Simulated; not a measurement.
**TiS under strain**

All numbers below come from DFT PBEsol, scalar-relativistic, plane waves, PAW. Run with 420 eV cutoff, 15×15×14 k-mesh, Gaussian smearing of 0.10 eV, no spin polarisation.

The relaxed crystal:

```yaml
crystal:
  lattice:
    - [3.22051, 0.00000, 0.00000]
    - [-1.61025, 2.78904, 0.00000]
    - [0.00000, 0.00000, 3.18547]
  atoms:
    - { symbol: Ti, position: [0.66667, 0.33333, 0.00000] }
    - { symbol: S, position: [0.00000, 0.00000, 0.50000] }
```

Deformation: biaxial strain in the a-b plane, with the length and tilt of c and the atoms relaxed, all within the symmetry that the strain leaves. Energies are extrapolated to zero smearing.

| strain (%) | ΔE (meV/atom) | a (Å) | b (Å) | c (Å) |
| --- | --- | --- | --- | --- |
| -6.0 | 101.2 | 3.027 | 3.027 | 3.306 |
| -4.0 | 43.1 | 3.092 | 3.092 | 3.263 |
| -2.0 | 10.3 | 3.156 | 3.156 | 3.224 |
| +0.0 | 0.0 | 3.221 | 3.221 | 3.185 |
| +2.0 | 9.8 | 3.285 | 3.285 | 3.152 |
| +4.0 | 38.0 | 3.349 | 3.349 | 3.122 |
| +6.0 | 82.6 | 3.414 | 3.414 | 3.095 |

What stiffness (1/V) d²E/dε² at zero strain does a cubic fit over all points give?

A cubic fit gives (1/V) d²E/dε² = 572 GPa at zero strain (twice the biaxial modulus).

How does the free axis c answer a small strain?

Between the innermost points its strain is -0.57 times the applied one.

Wall time of the runs with 2 atoms in the input, where recorded: PBEsol single point, 4.8 s; PBEsol cell relaxation (6 runs), 15 to 25 s each. They ran on one thread (processor not recorded). This isn't a like-for-like benchmark. The program was a development build.
